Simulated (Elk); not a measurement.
The system is SnS2 (Berndtite-2T).

```xyz
3
Lattice="3.6390 0.0000 0.0000 -1.8195 3.1515 0.0000 0.0000 0.0000 5.8680" Properties=species:S:1:pos:R:3 pbc="T T T"
Sn    0.0000    0.0000    0.0000
S     1.8195    1.0505    4.4010
S     0.0000    2.1010    1.4670
```

Base run:

* Program: Elk 11.2.3 (patched build)
* Functional: TB-mBJ
* Potentials or basis: APW+lo
* rgkmax: 8
* k mesh: 8 × 8 × 5
* Occupations: fermi-dirac, width 0.05 eV
* Spin: no spin polarisation

Its results: band gap on the k mesh 2.21 eV, indirect (least direct gap 2.68 eV).

Task: The run is repeated on the same cell with these changes: functional from TB-mBJ to PBEsol. What comes out?

Result: Band gap on the k mesh 1.37 eV, indirect (least direct gap 1.87 eV).

Caveats: spin-orbit coupling is left out, which moves the levels of the heavy elements; some core charge leaks from the spheres; this is a model potential without an energy functional, so only levels have meaning (some runs).

Wall times with 3 atoms in the input: PBEsol band structure, 16 s; TB-mBJ band structure, 2.4 min. They ran on 8 threads of Arm Neoverse V2. Launch command: `OMP_NUM_THREADS=8 elk`. The times give a sense of scale, and aren't a controlled comparison. The hosts were shared with other jobs, which can slow a run.
